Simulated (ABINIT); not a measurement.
Runs of ABINIT 10.8.3 (patched build) on HfPbO3. The structure is cubic, space group Pm-3m (No. 221). The conventional cell has a = 4.155 Å, b = 4.155 Å, c = 4.155 Å, α = 90.00°, β = 90.00°, γ = 90.00°. Pb (site symmetry m-3m) is surrounded by 12 O at 2.94 Å. Around Hf (site symmetry m-3m) lie 6 O at 2.08 Å. Around O (site symmetry 4/mmm) lie 2 Hf at 2.08 Å. The cell comes from a database or a generator and needn't be the stable form of this composition.

| task | level | potentials or basis | cell | k mesh | cutoff (eV) | smearing | stop of the response cycle (tolvrs) | acoustic sum rule (asr) | bands in the sums | one-shot functional | cell freedom (optcell) | gap on the mesh (eV) | pressure (GPa) |
| --- | --- | --- | --- | --- | --- | --- | --- | --- | --- | --- | --- | --- | --- |
| dielectric tensor | PBEsol | PseudoDojo NC SR PBEsol v0.4.1 standard | as given | 6 × 6 × 6, shifted | 980 | fixed | 1e-08 | 1 | - | - | - | - | -6.6 |
| single point | PBEsol | PseudoDojo NC SR PBEsol v0.4.1 standard | as given | 5 × 5 × 5 | 980 | fermi-dirac 0.05 eV | - | - | - | - | - | 2.85 | -6.6 |
| one-shot levels of the hybrid B3LYP | PBEsol | PseudoDojo NC SR PBEsol v0.4.1 standard | as given | 4 × 4 × 4 | 980 | fixed | - | - | 30 | B3LYP | - | (a) | - |
| relaxation of cell and atoms | LDA | JTH PAW LDA v2.0 | relaxed | 5 × 5 × 5 | 626 | fermi-dirac 0.05 eV | - | - | - | - | 2 | 3.06 | 0.0 |
| single point | LDA | JTH PAW LDA v2.0 | cell relaxed | 5 × 5 × 5 | 626 | fermi-dirac 0.05 eV | - | - | - | - | - | 3.06 | -0.3 |

Alike in all rows: no spin polarisation.

Task: Estimate the missing entries.

Result: (a) 2.32.

Caveats: spin-orbit coupling is left out, which as a rule narrows the gap of such compounds by several tenths of an eV (some runs); an odd mesh through Γ misses points on the zone boundary, where band edges often lie (some runs); the cutoff is short for stress, so the pressure is rough (some runs); the cell is more than 3 GPa from zero pressure, which shifts response properties (some runs).

A k mesh can miss the band edges, and the runs leave out spin-orbit coupling on Hf, Pb.

Cost: 5 timed runs behind this (inputs of 5 atoms) needed 42 s to 8.1 min of wall time each (median 3.1 min), on 1 to 4 threads or MPI ranks of various Arm Neoverse and Intel Xeon processors. Among them: LDA single point, 42 s on one thread; PBEsol single point, 60 s on one thread; LDA cell relaxation, 3.1 min on one thread. This isn't a like-for-like benchmark. The hosts were shared with other jobs.
